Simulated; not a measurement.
# La2Co2Se2O3 (I4/mmm): electronic structure

Aim: bands, density of states, charges and moments of La2Co2Se2O3 (I4/mmm) at its relaxed cell.

Program: an electronic-structure code. Level of theory: DFT PBE+U (U_eff = 3.3 eV on Co 3d), scalar-relativistic, plane waves, PAW. These are calculated values, not measurements.

**Measured values to compare with.**

From “Magnetism in La2O3(Fe1-xMnx)2Se2 tuned by Fe/Mn ratio”, 2012, arxiv:1210.2711, for a powder of La2Co2Se2O3: lattice constant a 4.0697 Å; lattice constant c 18.419 Å.

How close the calculation comes is told below.

### Step 1. The starting structure

Symmetry: I4/mmm, No. 139, tetragonal system. The conventional cell has a = 4.107 Å, b = 4.107 Å, c = 18.591 Å, α = 90.00°, β = 90.00°, γ = 90.00°. Around La (site symmetry 4mm) lie 4 O at 2.39 Å. Co (site symmetry mmm) has 2 O at 2.05 Å and 4 Se at 2.71 Å as nearest neighbours. Se (site symmetry 4mm) is surrounded by 4 Co at 2.71 Å. Around O (site symmetry -4m2) lie 4 La at 2.39 Å. O (site symmetry 4/mmm) is surrounded by 4 Co at 2.05 Å.

Structure file:

```xyz
9
Lattice="-2.0537 2.0537 9.2954 2.0537 -2.0537 9.2954 2.0537 2.0537 -9.2954" Properties=species:S:1:pos:R:3 pbc="T T T"
La    0.0000    0.0000   12.7225
La    0.0000    0.0000    5.8683
Co    2.0537    0.0000    0.0000
Co    0.0000    2.0537    0.0000
Se    0.0000    0.0000    1.7649
Se    0.0000    0.0000   16.8259
O     2.0537    0.0000    4.6477
O     0.0000    2.0537    4.6477
O     0.0000    0.0000    9.2954
```

Starting moments: Co 2.66, -2.66 μB.

### Step 2. Bands and density of states at the final cell

The input, input.yaml:

```yaml
crystal:
  lattice:
    - [-2.0536534024, 2.0536534014, 9.2953891084]
    - [2.0536534024, -2.0536534014, 9.2953891084]
    - [2.0536534024, 2.0536534014, -9.2953891084]
  atoms:
    - { symbol: La, position: [0.684344397, 0.684344397, 0.0] }
    - { symbol: La, position: [0.315655603, 0.315655603, 0.0] }
    - { symbol: Co, position: [0.0, 0.5, 0.5], spin: 2.66 }
    - { symbol: Co, position: [0.5, 0.0, 0.5], spin: -2.66 }
    - { symbol: Se, position: [0.0949320408, 0.0949320408, 0.0] }
    - { symbol: Se, position: [0.9050679592, 0.9050679592, 0.0] }
    - { symbol: O, position: [0.2499999999, 0.7499999999, 0.5] }
    - { symbol: O, position: [0.7500000001, 0.2500000001, 0.5] }
    - { symbol: O, position: [0.5, 0.5, 0.0] }
basis:
  ecutwfc: 420
  ecutrho_ratio: 4
kpoints:
  mp_grid: { grid: [6, 6, 6] }
  band_path:
    path:
      - [[0.0, 0.0, 0.0], [0.0, 0.0, 0.5], [0.25, 0.25, 0.25], [0.0, 0.5, 0.0], [0.0, 0.0, 0.0], [0.5, 0.5, -0.5], [0.26220279, 0.73779721, -0.26220279]]
      - [[-0.26220279, 0.26220279, 0.26220279], [0.0, 0.0, 0.0]]
      - [[0.0, 0.0, 0.5], [-0.02440558, 0.02440558, 0.5]]
      - [[0.5, 0.5, -0.02440558], [0.5, 0.5, -0.5]]
    npoints: 10
hamiltonian:
  xc: pbe
  hubbard: { sites: [{ species: Co, l: d, u_eff: 3.3 }] }
scf:
  occupations: { method: gaussian, width: 0.05 }
  lower_state_search: "off"
  n_extra_bands: 36
output:
  forces: true
  stress: true
  eigenvalues: true
  populations: true
  hubbard: { sites: [{ species: La, l: f }, { species: Co, l: d }] }
  dos: { projected: true, de: 0.02, nscf_kmesh: { grid: [9, 9, 9] } }
  bader: false
magnetization:
  spin_polarized: true
checkpoint:
  read: start.run
  write: ck
  compress: false
  write_wavefunctions: false
  write_every: 100000
```

The run starts from a saved state of the same cell, the folder start.run.

Started as:

```sh
$ dft run input.yaml --threads 4 --pin off --max-ram 10240MiB --backend cpu --events-out ev --progress --plain --runs-dir out
```

Log:

```text
Warning: RAYON_NUM_THREADS=4 ignored (pool sized by the plan → 4); use --threads N
basis.fft_grid_basis auto: the FFT boxes are laid along the combinations [[1, 0, 1], [0, 1, 1], [0, 0, 1]] of the cell's own vectors, 4.107, 4.107 and 9.739 Å long. The dense box has 30×30×72 points. Along the cell's own vectors, as sized, it would have 72×72×72, 5.76 times as many. Of the 8 symmetry operations that the crystal satisfies within crystal.symmetry.tolerance (time reversal apart; of a slab, those that keep its plane) the dense box along the cell's own vectors carries 8, and the one as laid loses 6 of those. basis.fft_grid_basis: typed keeps the cell's own vectors: state it where this run's energies or levels are differenced outside the engine with another run's, or held beside a run that keeps those vectors.
La: projections on atomic orbitals take those of the free atom [Kr 4d10] 4f0 5s2 5p6 5d1 6s2, of charge +0.00 (hamiltonian.pseudopotentials.projection_atoms); the dataset's partial waves leave at most 1.9e-5 of an orbital's norm unspanned inside its sphere
Co: projections on atomic orbitals take those of the free atom [Ne] 3s2 3p6 3d7 4s2, of charge +0.00 (hamiltonian.pseudopotentials.projection_atoms); the dataset's partial waves leave at most 1.4e-6 of an orbital's norm unspanned inside its sphere
Se: projections on atomic orbitals take those of the free atom [Ar] 3d10 4s2 4p4, of charge +0.00 (hamiltonian.pseudopotentials.projection_atoms); the dataset's partial waves leave at most 2.3e-6 of an orbital's norm unspanned inside its sphere
O: projections on atomic orbitals take those of the free atom [He] 2s2 2p4, of charge +0.00 (hamiltonian.pseudopotentials.projection_atoms); the dataset's partial waves leave at most 1.9e-8 of an orbital's norm unspanned inside its sphere
scf.n_extra_bands = 36 over 53 filled bands (N_el = 106.0): the run solves 89 bands
Engine: dft, x86_64-unknown-linux-gnu
Pseudopotentials: kind: paw
Pseudopotential: La, paw, valence charge 11, recommended cutoff 420 eV (normal), La.paw
Pseudopotential: Co, paw, valence charge 17, recommended cutoff 420 eV (normal), Co.paw
Pseudopotential: Se, paw, valence charge 16, recommended cutoff 420 eV (normal), Se.paw
Pseudopotential: O, paw, valence charge 6, recommended cutoff 420 eV (normal), O.paw
Functional definition: PBE
  parameter kappa = 0.804
  parameter beta = 0.06672455060314922
  exchange = pbe_x(kappa = kappa, mu = beta*pi^2/3)
  correlation = pbe_c(beta = beta)
Crystal: 9 atoms, lattice volume = 156.813 Å³
Basis set: ecut = 420 eV, 3075 PW (Γ), FFT grids on a1+a3, a2+a3, a3, exchange–correlation on 60×60×144 points (8 copies of the dense FFT grid, shifted against one another)
Bands: 89, of which v1, the nominal top of the filled ones, is band 53 counted from 1 (52 counted from 0)
Symmetry: 8 space group operations
Space group: Immm (ITA 71), of the structure as read, at distance tolerance 5.4e-5 Å
Magnetic group: BNS 139.535 (UNI 1195), of the structure as read, at distance tolerance 5.4e-5 Å
k-points: 46 of 216
Non-local potential: La, projectors of the file, l = 0: 3, l = 1: 2, l = 2: 2, l = 3: 3
Non-local potential: Co, projectors of the file, l = 0: 3, l = 1: 2, l = 2: 3, l = 3: 1
Non-local potential: Se, projectors of the file, l = 0: 2, l = 1: 2, l = 2: 3, l = 3: 1
Non-local potential: O, projectors of the file, l = 0: 2, l = 1: 2, l = 2: 1
PAW form: soft (Blöchl's): semilocal exchange-correlation on the pseudo side does not see the compensation charge
PAW one-centre angular grid: La, 590 points (default); XC on 64 Gauss nodes
PAW one-centre angular grid: Co, 590 points (default); XC on 64 Gauss nodes
PAW one-centre angular grid: Se, 590 points (default); XC on 64 Gauss nodes
PAW one-centre angular grid: O, 110 points (default); XC on 64 Gauss nodes
Initial density: read from a saved state, or passed on in memory by an earlier SCF of this step, an earlier step, the calling program or the single point that the run made first
Starting moments: Σ|m| = 5.32 μB on 2 of 9 sites; this step starts from the density that it was given
Initial wavefunctions: pseudopotential atomic-orbital guess
Functional: x = pbe(κ = 0.804, μ = 0.2195149727645171), c = pbe(β = 0.06672455060314922)
iter 1 solved again at ethr=5.79e-8 eV; its pass at ethr=3.10e-3 eV (dr2=6.14e-5 eV) is discarded
SCF iter   1: F=—  HF=-35400.246390 eV  |F-HF|=—  |Δ(HF+E_count)|=         —  Δρ=6.53e-7 (↑6.53e-7 ↓6.50e-7)  dr2=2.68e-9  dr2_m=3.83e-11  M=0.000 μB ∫|m|=5.488 μB  β_m=0.30  ethr=5.79e-8  ⟨swp⟩=3.4  Hψ=53041  notcnv=0
eigensolver tolerance schedule: the retry pair's looser diagonalisation over-reported the residual by 22884.57 of it (diagonalisation noise at 0.75 of the residual, at the tolerance the schedule requests for it); recorded, not acted on — ethr = c·dr2/N_el stays at c = 1.0e-1
preconditioner: auto → Resta (q_TF=auto, 2.556 Å⁻¹)  ε∞=4.8  [insulator: Δε(μ)=1.398 eV  Ē_g=12.289 eV  σ=0.050 eV  W_gap=1.00  n_scr=50 (ndim 8)  ℏωp=24.1 eV  f_vac=0.000  D(μ)=0.00/eV (n_scr^D=0)  ε∞_Penn≈4.8]
spin=Collinear: Resta preconditioning applied to the charge; magnetization (m = ρ↑ − ρ↓) channel mixes plain (no charge-response kernel on spin).
SCF iter   2: F=-35400.246390 eV  HF=-35400.246390 eV  |F-HF|=1.18e-9  |Δ(HF+E_count)|=   8.32e-8  Δρ=4.63e-7 (↑4.63e-7 ↓4.63e-7)  dr2=1.30e-9  dr2_m=7.80e-12  M=0.000 μB ∫|m|=5.488 μB  ethr=2.53e-12  ⟨swp⟩=7.0  Hψ=30833  notcnv=0
SCF 1 converged in 2 iterations: F = -35400.246390 eV  dr2 = 1.30e-9
NSCF: frozen V_eff on 94 k-points
NSCF: frozen V_eff on 125 k-points
SCF converged after 2 iterations
Magnetization: 0.0000 μB (53.0000 up, 53.0000 down)
Absolute magnetization: 5.4917 μB (∫|ρ↑−ρ↓|, with the PAW one-centre terms)
Spin contamination: 2.9586 ħ² per cell (⟨S²⟩ above its minimum at these occupations)
Per-site moments (μB) at R_I (Å): [(1.4365878267119905e-9, 0.9854632075079675), (1.4365876708027652e-9, 0.9854632075079678), (2.4188073834724193, 0.8471320280775001), (-2.4188073698256236, 0.8471320284900001), (-2.2542759269501947e-9, 1.1169708586340306), (-2.2542760714453863e-9, 1.1169708586340306), (-6.119502667784336e-9, 0.9854632075079675), (-6.1195028587880685e-9, 0.9854632075079678), (-1.2797816953511157e-8, 0.8471320280775001)]
Free energy (F): -35400.246390 eV
Harris-Foulkes:  -35400.246390 eV  (|F-HF|=1.18e-9)
Internal energy: -35400.246390 eV  (E = F + TS)
E sigma→0 (E₀):  -35400.246390 eV
Fermi energy:    11.494824 eV
--- Per-component energies (eV) ---
  E_band       = -1452.802153
  E_kinetic    = 2034.267299
  E_local      = -16480.245121  (includes V_loc(G=0)·N_el)
  E_nonlocal   = 73.548037
  E_hartree    = 7450.439386
  E_xc         = -1021.792194
  E_vxc        = -1177.896040  (∫ρ·V_xc dr)
  E_hubbard    = 1.410840  (on-site DFT+U / exact-exchange correction)
  E_vhub       = -21.528271  (the Hubbard potential's part of the band-sum identity)
  E_paw        = -18167.482230  (= ΣΔE_a)
  E_vpaw       = -781.831383  (= ΣTr[D̂ρ^β])
  E_aug_tail   = 0.006325  (compensation charges beyond the density's cutoff)
  E_ewald      = -9290.398732
  E_smearing   = -0.000000  (= −TS)
  E_closure    = 0.000000  (closes the sum)
  Σ components = -35400.246390   (vs F -35400.246390, Δ=0.00e0)
--- Forces (eV/Å), atoms counted from 1 ---
  atom   1  La     0.00000000     0.00000000     0.00023921
  atom   2  La     0.00000000     0.00000000    -0.00023921
  atom   3  Co     0.00000000     0.00000000     0.00000000
  atom   4  Co     0.00000000     0.00000000     0.00000000
  atom   5  Se     0.00000000     0.00000000    -0.00007727
  atom   6  Se     0.00000000     0.00000000     0.00007727
  atom   7  O      0.00000000     0.00000000     0.00000001
  atom   8  O      0.00000000     0.00000000    -0.00000001
  atom   9  O      0.00000000     0.00000000     0.00000000
  max |Σ_I F_I| component: 6.31e-30 eV/Å
--- Stress (GPa, compression-positive) ---
       -0.001490       0.000000       0.000000
        0.000000      -0.001489       0.000000
        0.000000       0.000000      -0.002742
  P = ⅓ Tr σ = -0.0019 GPa (-0.019 kbar)
--- Band table (eV; the first three rows and the last of 92) ---
  k-point 0 ↑: bands = ["-85.8514", "-82.7808", "-49.4546", "-49.3634", "-48.5397", "-46.2650", "-46.1430", "-45.9427", "-35.7106", "-35.7105", "-35.7091", "-35.7086", "-35.7077", "-35.7076", "-35.7076", "-35.7074", "-35.7050", "-35.7044", "-20.5018", "-20.3057", "-7.4530", "-6.9940", "-6.1612", "-4.3483", "-4.3464", "-4.0664", "-3.8971", "-3.8951", "-2.8639", "-1.3744", "-1.0100", "5.6796", "5.7070", "5.7081", "6.6910", "6.7127", "6.7713", "6.7836", "6.8965", "7.2847", "7.4877", "7.5016", "8.0568", "8.0734", "8.5815", "8.6140", "8.6159", "8.9984", "9.2887", "10.0406", "10.0496", "10.3212", "10.4560", "12.5466", "12.9019", "13.0552", "13.2776", "13.6739", "14.0009", "14.2114", "14.4659", "14.4671", "14.4810", "14.4829", "14.4851", "14.5038", "14.5384", "14.6112", "14.6463", "14.7837", "14.7856", "15.1270", "15.1592", "15.4498", "15.6088", "15.8085", "16.6568", "17.2562", "17.5893", "17.6619", "18.2987", "18.3911", "18.4304", "18.7216", "18.7554", "19.3216", "19.4094", "19.5561", "22.4916"]
[... 3 lines left out ...]
Occupation matrices written to <dir>
--- Löwdin populations: 9 sites ---
  site symbol       q [e]    m [muB]
     0     La     10.2186     0.0000
     1     La     10.2186     0.0000
     2     Co     15.9533     2.5563
     3     Co     15.9533    -2.5563
     4     Se     16.6287    -0.0000
     5     Se     16.6287    -0.0000
     6      O      6.5067    -0.0000
     7      O      6.5067    -0.0000
     8      O      7.0157    -0.0000
  spilling = 0.003486 (of n_electrons = 106.000000)
--- Occupation matrices: 4 shells (run DFT+U table (all-electron-ortho-atomic); ε = 4.34e-3) ---
  La0 f_4F: site group C4v (4mm)
  La0 f_4F up     Tr n = 0.1345  λ = 0.012 0.012 0.018 0.021 0.021 0.021 0.030  [2× yz2 0.46 E(1.00) | 4× xyz 0.25 E(0.50) | z(x2-y2) 1.00 B1(1.00)]
  La0 f_4F dn     Tr n = 0.1345  λ = 0.012 0.012 0.018 0.021 0.021 0.021 0.030  [2× xz2 0.46 E(1.00) | 4× xyz 0.25 E(0.50) | z(x2-y2) 1.00 B1(1.00)]
  La1 f_4F: site group C4v (4mm)
  La1 f_4F up     Tr n = 0.1345  λ = 0.012 0.012 0.018 0.021 0.021 0.021 0.030  [2× yz2 0.46 E(1.00) | 4× xyz 0.25 E(0.50) | z(x2-y2) 1.00 B1(1.00)]
  La1 f_4F dn     Tr n = 0.1345  λ = 0.012 0.012 0.018 0.021 0.021 0.021 0.030  [2× xz2 0.46 E(1.00) | 4× xyz 0.25 E(0.50) | z(x2-y2) 1.00 B1(1.00)]
  Co2 d_3D: site group D2h (mmm)
  Co2 d_3D up     Tr n = 4.9646  λ = 0.986 0.993 0.994 0.994 0.998  [x2-y2 0.69 Ag(1.00) | 3× xz 0.33 Ag(0.33) | yz 1.00 B2g(1.00)]
  Co2 d_3D dn     Tr n = 2.4142  λ = 0.070 0.181 0.189 0.983 0.991  [yz 1.00 B2g(1.00) | x2-y2 0.94 Ag(1.00) | xz 1.00 B3g(1.00) | z2 0.94 Ag(1.00) | xy 1.00 B1g(1.00)]
  Co3 d_3D: site group D2h (mmm)
  Co3 d_3D up     Tr n = 2.4142  λ = 0.070 0.181 0.189 0.983 0.991  [xz 1.00 B2g(1.00) | x2-y2 0.94 Ag(1.00) | yz 1.00 B3g(1.00) | z2 0.94 Ag(1.00) | xy 1.00 B1g(1.00)]
  Co3 d_3D dn     Tr n = 4.9646  λ = 0.986 0.993 0.994 0.994 0.998  [x2-y2 0.69 Ag(1.00) | 3× yz 0.33 Ag(0.33) | xz 1.00 B2g(1.00)]
  Tr n, λ and their labels are of the run-group-symmetrised matrices; stabiliser: 16 of 32 elements of G0×{1,Θ} (closed), max defect 3.8e-8 at τ = 9.2e-4
```

Wall time 68 s (4 threads of Intel Xeon Platinum 8259CL at 2.50GHz (Skylake/Cascade Lake), shared host); peak memory 2.9 GiB.

Read off: volume 17.424 Å³/atom, pressure 0.00 GPa, gap on the mesh 1.40 eV, moments in the atoms' spheres Co 2.42, -2.42 μB.

Band energies at the corners of the path (eV from the valence-band top), the three nearest on each side:

```
point             filled           empty
  Γ ↑  -0.75 -0.47 -0.34  1.75 2.11 2.26
  X ↑   -1.39 -0.83 0.00  2.15 2.21 2.48
  P ↑   -1.39 -0.84 0.00  2.15 2.21 2.48
  N ↑  -1.12 -1.08 -0.49  2.08 2.20 2.71
  M ↑  -0.96 -0.95 -0.29  1.77 2.10 2.34
  S ↑  -1.15 -1.07 -0.48  2.09 2.20 2.71
 S0 ↑  -1.15 -1.07 -0.48  2.09 2.20 2.71
  R ↑   -1.39 -0.83 0.00  2.16 2.20 2.48
  G ↑   -1.39 -0.83 0.00  2.16 2.20 2.48
  Γ ↓  -0.75 -0.47 -0.34  1.75 2.11 2.26
  X ↓   -1.39 -0.83 0.00  2.15 2.21 2.48
  P ↓   -1.39 -0.84 0.00  2.15 2.21 2.48
  N ↓  -0.87 -0.41 -0.36  1.40 1.88 2.13
  M ↓  -0.96 -0.95 -0.29  1.77 2.10 2.34
  S ↓  -0.88 -0.39 -0.36  1.40 1.88 2.13
 S0 ↓  -0.88 -0.39 -0.36  1.40 1.88 2.13
  R ↓   -1.39 -0.83 0.00  2.16 2.20 2.48
  G ↓   -1.39 -0.83 0.00  2.16 2.20 2.48
```

Highest filled and lowest empty level along the path:

```
distance (1/Å)  highest filled (eV)  lowest empty (eV)
          0.00                -0.34               1.75
          0.32                -0.44               1.72
          0.65                -0.33               1.95
          0.97                -0.03               2.14
          1.12                 0.00               2.15
          1.17                 0.00               2.15
          1.22                 0.00               2.15
          1.33                 0.00               2.15
          1.56                -0.02               1.96
          1.79                -0.15               1.59
          2.02                -0.36               1.40
          2.25                -0.43               1.47
          2.49                -0.36               1.62
          2.72                -0.33               1.74
          2.87                -0.40               1.75
          2.97                -0.36               1.76
          3.07                -0.30               1.77
          3.21                -0.29               1.76
          3.43                -0.28               1.64
          3.65                -0.30               1.47
          3.86                -0.36               1.40
          4.02                -0.39               1.43
          4.27                -0.34               1.56
          4.51                -0.31               1.71
          4.67                 0.00               2.15
          4.68                 0.00               2.15
          4.70                 0.00               2.15
          4.71                 0.00               2.15
          4.82                -0.02               2.16
          5.13                -0.40               1.93
          5.44                -0.54               1.71
          5.75                -0.29               1.77
```

The density of states, summed over windows 1 eV wide (valence-band top at zero):

```
from  to     up   down  La 4f  Co 3d  O 2p  Se 4p  La 5d
  -7  -6   0.51   0.51   0.00   0.49  0.40   0.03   0.00
  -6  -5   2.63   2.63   0.00   3.51  0.97   0.44   0.05
  -5  -4   2.56   2.56   0.00   2.96  0.74   0.91   0.13
  -4  -3   4.95   4.95   0.09   2.32  4.20   1.34   1.35
  -3  -2   5.17   5.17   0.23   2.29  4.76   1.74   0.72
  -2  -1   3.91   3.91   0.15   2.35  2.29   2.56   0.18
  -1   0   2.28   2.28   0.07   0.75  0.97   2.49   0.15
   0   1   0.00   0.00   0.00   0.00  0.00   0.00   0.00
   1   2   1.05   1.05   0.03   1.80  0.06   0.08   0.05
   2   3   2.18   2.18   0.37   2.83  0.18   0.30   0.34
   3   4  13.83  13.83  24.03   0.21  0.31   0.30   1.96
   4   5   3.27   3.27   1.86   0.06  0.40   0.19   2.97
```

The projection uses the shells of the potentials' files: it has no valence p orbitals on Co, so such weight is missing from the shares.

How the shells are filled (orbitals counted by the eigenvalues of the occupation matrices):

```
         shell  channel  electrons  over 0.8  0.2 to 0.8  under 0.2
Co 3d (atom 3)       up       4.96         5           0          0
Co 3d (atom 3)     down       2.41         2           0          3
Co 3d (atom 4)       up       2.41         2           0          3
Co 3d (atom 4)     down       4.96         5           0          0
```

Spin moments on the atoms, as numbers (put along z; the direction is arbitrary without spin–orbit coupling):

```
atom  x (μB)  y (μB)  z (μB)
 Co3    0.00    0.00    2.42
 Co4    0.00    0.00   -2.42
```

### Step 3. Summary of results

| quantity | value |
| --- | --- |
| pressure | 0.00 GPa |
| gap | 1.40 eV on the path, indirect |
| spin moments in spheres | Co 2.42, -2.42 μB |

What this shows: Only this one magnetic order is considered here. The gap on the path is indirect, 1.40 eV, with the valence top between X and P and the conduction bottom at S; the top 0.3 eV of the valence band is led by O 2p (38 % of the projected weight, then Se 4p with 29 %), the lowest 0.3 eV of the conduction band by Co 3d (94 % of the projected weight). Against the measured lattice constant a of La2Co2Se2O3, 4.0697 Å (powder; quoted in “Magnetism in La2O3(Fe1-xMnx)2Se2 tuned by Fe/Mn ratio”, 2012, arxiv:1210.2711), the calculated 4.107 Å is off by +0.9 %. The calculation is for 0 K without zero-point motion. Against the measured lattice constant c of La2Co2Se2O3, 18.419 Å (powder; quoted in “Magnetism in La2O3(Fe1-xMnx)2Se2 tuned by Fe/Mn ratio”, 2012, arxiv:1210.2711), the calculated 18.591 Å is off by +0.9 %. Open d and f shells can converge to several self-consistent states; these numbers belong to the ones reached here.
